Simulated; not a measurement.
# W2C: a trial structure relaxed, part 3 of 3

Aim: relax a trial structure of W2C and see where it ends.

DFT PBE, scalar-relativistic, plane waves, PAW.

### 4 Changing settings: ecutwfc 250 eV, occupations.width 0.001

File input.yaml:

```yaml
crystal:
  lattice:
    - [3.07004564, 0.0, 0.0]
    - [-1.53502282, 2.65873752, 0.0]
    - [0.0, 0.0, 4.67842817]
  atoms:
    - { symbol: W, position: [0.33333333, 0.66666667, 0.74633098] }
    - { symbol: W, position: [0.66666667, 0.33333333, 0.25366902] }
    - { symbol: C, position: [0.0, 0.0, 0.0] }
basis:
  ecutwfc: "250 eV"
kpoints:
  mp_grid: { grid: [18, 18, 10] }
hamiltonian:
  xc: pbe
scf:
  occupations: { method: gaussian, width: 0.001 }
output:
  forces: true
  eigenvalues: true
  stress: true
relax:
  adjacent_minimum: "off"
  f_tol: 0.01
  max_steps: 80
  cell: { stress_tol: 0.05 }
```

On the command line:

```
> dft run input.yaml --threads 1 --pin off --max-ram 2560MiB --backend cpu --events-out ev --progress --plain --runs-dir out
```

Output, shortened:

```text
Warning: basis.ecutwfc = 250 eV is below the records' recommended 420 eV, and the density's cutoff is lower with it unless basis.ecutrho_ratio is high enough to keep the records' density cutoff: compare with a run at a higher cutoff
Warning: RAYON_NUM_THREADS=1 ignored (pool sized by the plan → 1); use --threads N
[...]
Pseudopotentials: kind: paw
Pseudopotential: W, paw, valence charge 14, recommended cutoff 420 eV (normal), W.paw
Pseudopotential: C, paw, valence charge 4, recommended cutoff 420 eV (normal), C.paw
Functional definition: PBE
[...]
  F+E_penalty+E_count = -21019.00072149 eV   max|allowed force component| = 4.305e-4 eV/Å   (the final SCF, on the basis selected at the relaxed cell)
  cell:  # Å, volume = 37.7823 Å³
    - [3.0540890153956086, -1.8452510147652704e-32, -2.141769743935985e-18]
    - [-1.5270445076978043, 2.644918672751601, 5.354424359839937e-19]
    - [-3.263832877186511e-18, -9.421873951167946e-19, 4.6772849910415735]
  atoms:
    - { symbol: W, position: [0.33333333333333326, 0.6666666666666665, 0.7470053837371063] }
    - { symbol: W, position: [0.6666666666666666, 0.33333333333333326, 0.2529946162628939] }
    - { symbol: C, position: [-8.428798791886073e-35, 7.919736174455326e-35, 3.089932866592113e-20] }
```

It took 71 s on 1 thread of Intel Xeon 6975P-C (Granite Rapids), shared host; peak memory 0.45 GiB.

```tsv
run	ending	energy change	pressure (GPa)	gap (eV)	force (eV/Å)	cycles	time
step 3	converged	0	0.0	0.00	0.00	-	49 s
variant	converged	+488.9 meV/atom (σ→0)	0.0	0.00	0.00	-	71 s
```

Changing the cutoff and smearing moves the energy by +488.9 meV/atom (σ→0 values), and the final volume goes from 37.96 to 37.78 Å³. More than one kind of setting changed, and this run alone doesn't tell their shares apart. The log warns that the cutoff is under what these potentials recommend, so the shift holds truncation error. The variant is not converged in its settings.

### 5 Summary of results

The summary covers parts 1 to 3. Changes of volume or cell count from the first structure of part 1.

```
                              quantity                                                                       value
symmetry at the end (tolerance 0.05 Å)                                                 space group P-3m1 (No. 164)
                     conventional cell  a = 3.061 Å, b = 3.061 Å, c = 4.678 Å, α = 90.00°, β = 90.00°, γ = 120.00°
                                volume                                                               12.65 Å³/atom
              energy over the elements                                                               +0.04 eV/atom
                       gap on the mesh                                                                none (metal)
```

In words: The space group P-3m1 (No. 164) is kept, and the volume per atom shrinks by 0.6 % from the first guess. The formation energy of this structure is too near zero to say whether it is bound against the elements. No finished test with a distortion of lower symmetry is shown, so the end may be a saddle point. The runs treat W without spin-orbit coupling.
